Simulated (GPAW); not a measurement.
SnAu (Yuanjiangite) in GPAW: the effect of dispersion

SnAu (Yuanjiangite):

```
Au Sn
1.0
     4.31400    0.00000    0.00000
    -2.15700    3.73603    0.00000
     0.00000    0.00000    5.51200
Au Sn
2 2
Cartesian
  0.0000 0.0000 2.7560
  0.0000 0.0000 0.0000
  2.1570 1.2453 4.1340
  0.0000 2.4907 1.3780
```

Alike in all runs:

```yaml
Program: GPAW 26.7.0
Task: relaxation of cell and atoms
Functional: PBEsol
Potentials_or_basis: PAW data sets generated in the run's folder for this functional
Cutoff: 600 eV
Basis: pw
k_mesh: 5 × 5 × 3
Occupations: fermi-dirac, width 0.05 eV
Spin: no spin polarisation
```

Each run relaxes the cell or the atoms first.

**Question.** One run gave: relaxed volume 22.64 Å³/atom. Which dispersion did it use?
A. D4
B. D3
C. none
D. D3(BJ)
E. D3(BJ)-ATM

**Answer.** C.

| dispersion | relaxed volume (Å³/atom) |
| --- | --- |
| none | 22.64 |
| D3 | 21.98 |
| D3(BJ) | 21.87 |
| D3(BJ)-ATM | 21.99 |
| D4 | 22.21 |

Caveats: all runs use coarse meshes; with these Cu and Au data sets, volumes or pressures lay over 1.5 % or 2 GPa off other programs in two to four cells of ten; the real-space grid changes only in steps as the cell moves; pairwise dispersion overbinds metals, which lowers pressure and volume (some runs); the relaxation stopped at its first step, so nothing moved (some runs).

Run times: 5 timed runs behind this (inputs of 4 atoms) took 43 s to 2.3 min of wall time each (median 2.3 min), on one thread of Arm Neoverse V1. For example: PBEsol+D4 cell relaxation, 43 s; PBEsol cell relaxation, 1.7 min; PBEsol+D3(BJ) cell relaxation, 2.3 min; PBEsol+D3 cell relaxation, 2.3 min. The times give a sense of scale, and aren't a controlled comparison. The hosts were shared with other jobs, which can slow a run.
